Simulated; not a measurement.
# SnSe (Fm-3m): a series of runs, part 2 of 2

The steps go on from the part before.

### Step 3. Relaxation of cell and atoms, RPBE+D4

Contents of input.yaml:

```yaml
crystal:
  lattice:
    - [0.0, 3.01, 3.01]
    - [3.01, 0.0, 3.01]
    - [3.01, 3.01, 0.0]
  atoms:
    - { symbol: Sn, position: [0.0, 0.0, 0.0] }
    - { symbol: Se, position: [0.5, 0.5, 0.5] }
hamiltonian:
  xc: rpbe
  pseudopotentials: { kind: paw }
  dispersion: d4
kpoints:
  mp_grid: { grid: [8, 8, 8] }
scf:
  occupations: { method: fermi_dirac, width: 0.05 }
output:
  forces: true
  stress: true
  write_density: true
  write_potential: true
  elf: true
  volumetric_format: npy
relax:
  f_tol: 0.01
  max_steps: 40
  cell: { stress_tol: 0.05 }
```

Potentials or basis: built-in PAW.

Command:

```bash
$ dft run input.yaml --threads 2 --pin off --max-ram 5632MiB --backend cpu --events-out ev --progress --plain --runs-dir out
```

Log:

```text
Warning: RAYON_NUM_THREADS=2 ignored (pool sized by the plan → 2); use --threads N
Engine: dft, aarch64-unknown-linux-gnu
Pseudopotentials: kind: paw
Pseudopotential: Sn, paw, valence charge 14, recommended cutoff 420 eV (normal), Sn.paw
Pseudopotential: Se, paw, valence charge 16, recommended cutoff 420 eV (normal), Se.paw
Functional definition: RPBE
  parameter kappa = 0.804
  parameter beta = 0.06672455060314922
  exchange = rpbe_x(kappa = kappa, mu = beta*pi^2/3)
  correlation = pbe_c(beta = beta)
Crystal: 2 atoms, lattice volume = 54.542 Å³
Basis set: ecut = 420 eV, 1067 PW (Γ), exchange–correlation on 60×60×60 points (8 copies of the dense FFT grid, shifted against one another)
Bands: 19, of which v1, the nominal top of the filled ones, is band 15 counted from 1 (14 counted from 0)
Symmetry: 48 space group operations
Space group: Fm-3m (ITA 225), of the structure as read, at distance tolerance 3.8e-5 Å
k-points: 29 of 512
Non-local potential: Sn, projectors of the file, l = 0: 2, l = 1: 2, l = 2: 2, l = 3: 2
Non-local potential: Se, projectors of the file, l = 0: 2, l = 1: 2, l = 2: 3, l = 3: 1
PAW form: soft (Blöchl's): semilocal exchange-correlation on the pseudo side does not see the compensation charge
PAW frozen core: Sn, regenerated for the run's functional, and the local potential with it (the file was generated under x = pbe(κ = 0.804, μ = 0.2195149727645171), c = pbe(β = 0.06672455060314922))
PAW frozen core: Se, regenerated for the run's functional, and the local potential with it (the file was generated under x = pbe(κ = 0.804, μ = 0.2195149727645171), c = pbe(β = 0.06672455060314922))
PAW one-centre angular grid: Sn, 590 points (default); XC on 64 Gauss nodes
PAW one-centre angular grid: Se, 590 points (default); XC on 64 Gauss nodes
Initial density: superposition of atomic densities (neutral atoms: chi_scale 0, normalization atom), corrected by the library's trained network
Initial wavefunctions: pseudopotential atomic-orbital guess
Functional: x = rpbe, c = pbe(β = 0.06672455060314922)
SCF iter   1: F=—  HF=-11510.187798 eV  |F-HF|=—  |Δ(HF+E_count)|=         —  Δρ=2.20e-3  dr2=2.07e-3  ethr=1.77e-3  ⟨swp⟩=5.9  Hψ=2647  notcnv=0
preconditioner: auto → none  [insulator: Δε(μ)=0.537 eV  Ē_g=17.482 eV  σ=0.050 eV  W_gap=0.99  n_scr=14 (ndim 8)  ℏωp=22.5 eV  f_vac=0.016  D(μ)=0.00/eV (n_scr^D=0)  ε∞_Penn≈2.7]
[... 52 lines left out ...]
basis re-selected at this cell: Δ(F+E_penalty+E_count) = +3.066e-4 eV, ΔP = +0.000 GPa vs the last step (what re-selecting the basis moved, of the pressure what is left beyond the Pulay correction that the steps carried, after the strain that the cell walked since its last selection, with what the two solves' SCF thresholds leave and, on support functions, any second-order correction that the steps lacked; it is no measure of the basis error at this ecutwfc). This SCF's stress stands 1.24e-3 GPa from its target on what of the cell is left free (relax.cell.stress_tol is 5.00e-2 GPa) and its largest allowed force component is 9.20e-30 eV/Å (relax.f_tol is 1.00e-2 eV/Å): within both
SCF converged after 6 iterations
Free energy (F): -11510.197684 eV
Harris-Foulkes:  -11510.197684 eV  (|F-HF|=1.82e-12)
Internal energy: -11510.197651 eV  (E = F + TS)
E sigma→0 (E₀):  -11510.197667 eV
Entropy (-TS):   -0.000033 eV (-0.017 meV/atom)
Fermi energy:    10.087903 eV
--- Per-component energies (eV) ---
  E_band       = -458.901113
  E_kinetic    = 303.794762
  E_local      = -3260.627642  (includes V_loc(G=0)·N_el)
  E_nonlocal   = -630.866905
  E_hartree    = 1725.986950
  E_xc         = -488.792730
  E_vxc        = -194.639923  (∫ρ·V_xc dr)
  E_paw        = -6057.585296  (= ΣΔE_a)
  E_vpaw       = -128.534722  (= ΣTr[D̂ρ^β])
  E_aug_tail   = -0.000562  (compensation charges beyond the density's cutoff)
  E_ewald      = -3100.341594
  E_disp       = -1.516312  (pairwise vdW)
  E_core_change = -0.248322  (= ΣΔE_core)
  E_smearing   = -0.000033  (= −TS)
  E_closure    = -0.000000  (closes the sum)
  Σ components = -11510.197684   (vs F -11510.197684, Δ=0.00e0)
--- Forces (eV/Å), atoms counted from 1 ---
  atom   1  Sn     0.00000000    -0.00000000    -0.00000000
  atom   2  Se    -0.00000000     0.00000000     0.00000000
  max |Σ_I F_I| component: 1.37e-29 eV/Å
--- Stress (GPa, compression-positive) ---
       -0.001241      -0.000000      -0.000000
       -0.000000      -0.001241      -0.000000
       -0.000000       0.000000      -0.001241
  P = ⅓ Tr σ = -0.0012 GPa (-0.012 kbar)
--- Band table (eV; the first three rows and the last of 29) ---
  k-point 0: bands = ["-38.0021", "-38.0021", "-38.0004", "-38.0004", "-38.0004", "-11.9251", "-11.9251", "-11.9251", "-11.9215", "-11.9215", "-4.3653", "4.8687", "7.4313", "7.4313", "7.4313", "14.2464", "14.2464", "14.2464", "15.5808"]
  k-point 1: bands = ["-38.0021", "-38.0021", "-38.0004", "-38.0004", "-38.0004", "-11.9247", "-11.9245", "-11.9245", "-11.9214", "-11.9214", "-4.2485", "4.1816", "7.4509", "7.4509", "7.9854", "13.3272", "13.4500", "13.4500", "15.6181"]
  k-point 2: bands = ["-38.0021", "-38.0021", "-38.0004", "-38.0003", "-38.0003", "-11.9272", "-11.9272", "-11.9237", "-11.9169", "-11.9169", "-3.9321", "2.9755", "7.5180", "7.5180", "8.8177", "12.0146", "12.2389", "12.2389", "15.9573"]
  k-point 28: bands = ["-38.0021", "-38.0020", "-38.0003", "-38.0003", "-38.0002", "-11.9451", "-11.9207", "-11.9190", "-11.9190", "-11.9049", "-3.0104", "2.7655", "4.8178", "4.8178", "8.9434", "11.3078", "14.6221", "14.6221", "17.1511"]
--- Relaxed structure (4 steps of the walk, 4 accepted, 1 SCFs on fresh bases) ---
  F+E_penalty+E_count = -11510.19768362 eV   max|allowed force component| = 9.203e-30 eV/Å   (the final SCF, on the basis selected at the relaxed cell)
  cell:  # Å, volume = 52.5631 Å³
    - [-6.146292514680305e-34, 2.9731503899048795, 2.9731503899048795]
    - [2.9731503899048795, -5.095372032895586e-35, 2.9731503899048795]
    - [2.9731503899048795, 2.9731503899048795, -3.184607520559831e-36]
  atoms:
    - { symbol: Sn, position: [1.4663087893345948e-35, -1.0664063922440418e-35, -1.3330079903049856e-35] }
    - { symbol: Se, position: [0.5000000000000001, 0.5000000000000001, 0.5000000000000001] }
```

Wall time 5.1 s (2 threads of Arm Neoverse V1, shared host); peak memory 0.35 GiB.

Results:

| Item | Value |
| --- | --- |
| Free energy | -11510.1977 eV |
| Relaxed volume | 26.28 Å³/atom |
| Relaxed cell | a = 4.205 Å, b = 4.205 Å, c = 4.205 Å, α = 60.00°, β = 60.00°, γ = 60.00° |
| Space group after relaxing (to 0.05 Å) | Fm-3m (No. 225) |
| Energy gained by relaxing | 5.6 meV/atom |
| Ionic steps | 5 |
| Pressure after relaxing | 0.0 GPa |
| Band gap on the k mesh | 0.71 eV, indirect (least direct gap 0.71 eV) |

Step by step:
```csv
step,energy change (eV),largest force (eV/Å),volume (Å³)
1,0.0000,0.0000,54.54
2,-0.0108,0.0000,52.09
3,-0.0114,0.0000,52.64
4,-0.0114,0.0000,52.56
5,-0.0111,0.0000,52.56
```

Final structure:
```xyz
2
Lattice="0.0000 2.9732 2.9732 2.9732 0.0000 2.9732 2.9732 2.9732 0.0000" Properties=species:S:1:pos:R:3 pbc="T T T"
Sn    0.0000    0.0000    0.0000
Se    2.9732    2.9732    2.9732
```

Caveat: the plane-wave basis is chosen anew once the cell has moved, so the energies of steps on either side of that aren't comparable; spin-orbit coupling is left out, which moves the levels of the heavy elements; the PAW data sets come from PBE, with cores solved anew for the run's functional, which leaves a small shift of forces and pressure.

### Step 4. Relaxation of cell and atoms, revPBE+D3(BJ)

input.yaml: that of step 3 with these lines changed.

```diff
@@ -9,5 +9,5 @@
 hamiltonian:
-  xc: rpbe
+  xc: revpbe
   pseudopotentials: { kind: paw }
-  dispersion: d4
+  dispersion: d3bj
 kpoints:
@@ -19,6 +19,2 @@
   stress: true
-  write_density: true
-  write_potential: true
-  elf: true
-  volumetric_format: npy
 relax:
```

Potentials or basis: built-in PAW.

Command:

```bash
$ dft run input.yaml --threads 2 --pin off --max-ram 5632MiB --backend cpu --events-out ev --progress --plain --runs-dir out
```

Log:

```text
Warning: RAYON_NUM_THREADS=2 ignored (pool sized by the plan → 2); use --threads N
[... 4 set-up lines as earlier in the session ...]
Functional definition: revPBE
  parameter kappa = 1.245
[... 1 set-up line as earlier in the session ...]
  exchange = pbe_x(kappa = kappa, mu = beta*pi^2/3)
[... 1 set-up line as earlier in the session ...]
Crystal: 2 atoms, lattice volume = 54.542 Å³
Basis set: ecut = 420 eV, 1067 PW (Γ), exchange–correlation on 60×60×60 points (8 copies of the dense FFT grid, shifted against one another)
Bands: 19, of which v1, the nominal top of the filled ones, is band 15 counted from 1 (14 counted from 0)
[... 2 set-up lines as earlier in the session ...]
k-points: 29 of 512
[... 9 set-up lines as earlier in the session ...]
Functional: x = revpbe(κ = 1.245, μ = 0.2195149727645171), c = pbe(β = 0.06672455060314922)
SCF iter   1: F=—  HF=-11505.873372 eV  |F-HF|=—  |Δ(HF+E_count)|=         —  Δρ=1.68e-3  dr2=1.17e-3  ethr=1.77e-3  ⟨swp⟩=5.8  Hψ=2636  notcnv=0
preconditioner: auto → none  [insulator: Δε(μ)=0.550 eV  Ē_g=17.460 eV  σ=0.050 eV  W_gap=0.99  n_scr=14 (ndim 8)  ℏωp=22.5 eV  f_vac=0.016  D(μ)=0.00/eV (n_scr^D=0)  ε∞_Penn≈2.7]
[... 55 lines left out ...]
Free energy (F): -11505.885637 eV
Harris-Foulkes:  -11505.885637 eV  (|F-HF|=1.82e-12)
Internal energy: -11505.885605 eV  (E = F + TS)
E sigma→0 (E₀):  -11505.885621 eV
Entropy (-TS):   -0.000032 eV (-0.016 meV/atom)
Fermi energy:    10.074605 eV
--- Per-component energies (eV) ---
  E_band       = -458.963244
  E_kinetic    = 303.958379
  E_local      = -3257.676997  (includes V_loc(G=0)·N_el)
  E_nonlocal   = -630.197324
  E_hartree    = 1724.476084
  E_xc         = -488.609648
  E_vxc        = -194.912021  (∫ρ·V_xc dr)
  E_paw        = -6053.684726  (= ΣΔE_a)
  E_vpaw       = -129.086847  (= ΣTr[D̂ρ^β])
  E_aug_tail   = -0.000564  (compensation charges beyond the density's cutoff)
  E_ewald      = -3102.577137
  E_disp       = -1.395260  (pairwise vdW)
  E_core_change = -0.178412  (= ΣΔE_core)
  E_smearing   = -0.000032  (= −TS)
  E_closure    = -0.000000  (closes the sum)
  Σ components = -11505.885637   (vs F -11505.885637, Δ=0.00e0)
--- Forces (eV/Å), atoms counted from 1 ---
  atom   1  Sn    -0.00000000    -0.00000000     0.00000000
  atom   2  Se     0.00000000    -0.00000000     0.00000000
  max |Σ_I F_I| component: 1.21e-29 eV/Å
--- Stress (GPa, compression-positive) ---
       -0.001366      -0.000000      -0.000000
       -0.000000      -0.001366      -0.000000
       -0.000000      -0.000000      -0.001366
  P = ⅓ Tr σ = -0.0014 GPa (-0.014 kbar)
--- Relaxed structure (4 steps of the walk, 4 accepted, 1 SCFs on fresh bases) ---
  F+E_penalty+E_count = -11505.88563701 eV   max|allowed force component| = 5.654e-30 eV/Å   (the final SCF, on the basis selected at the relaxed cell)
  cell:  # Å, volume = 52.4495 Å³
    - [1.0445512667435958e-33, 2.971008104737348, 2.971008104737348]
    - [2.971008104737348, 7.897826650988163e-34, 2.971008104737348]
    - [2.971008104737348, 2.971008104737348, 8.662132455922502e-34]
  atoms:
    - { symbol: Sn, position: [7.998047941866493e-36, -9.33105593219454e-36, -9.331055932170162e-36] }
    - { symbol: Se, position: [0.5, 0.5, 0.5] }
```

Wall time 4.5 s (2 threads of Arm Neoverse V1, shared host); peak memory 0.34 GiB.

What came out:

| Item | Value |
| --- | --- |
| Free energy | -11505.8856 eV |
| Relaxed volume | 26.22 Å³/atom |
| Relaxed cell | a = 4.202 Å, b = 4.202 Å, c = 4.202 Å, α = 60.00°, β = 60.00°, γ = 60.00° |
| Space group after relaxing (to 0.05 Å) | Fm-3m (No. 225) |
| Energy gained by relaxing | 6.7 meV/atom |
| Ionic steps | 5 |
| Pressure after relaxing | 0.0 GPa |
| Band gap on the k mesh | 0.71 eV |

The path:
```csv
step,energy change (eV),largest force (eV/Å),volume (Å³)
1,0.0000,0.0000,54.54
2,-0.0114,0.0000,51.61
3,-0.0136,0.0000,52.51
4,-0.0136,0.0000,52.45
5,-0.0133,0.0000,52.45
```

Final structure:
```yaml
crystal:
  lattice:
    - [0.00000, 2.97101, 2.97101]
    - [2.97101, 0.00000, 2.97101]
    - [2.97101, 2.97101, 0.00000]
  atoms:
    - { symbol: Sn, position: [0.00000, 0.00000, 0.00000] }
    - { symbol: Se, position: [0.50000, 0.50000, 0.50000] }
```

Caveat: the plane-wave basis is chosen anew once the cell has moved, so the energies of steps on either side of that aren't comparable; spin-orbit coupling is left out, which moves the levels of the heavy elements; the PAW data sets come from PBE, with cores solved anew for the run's functional, which leaves a small shift of forces and pressure.
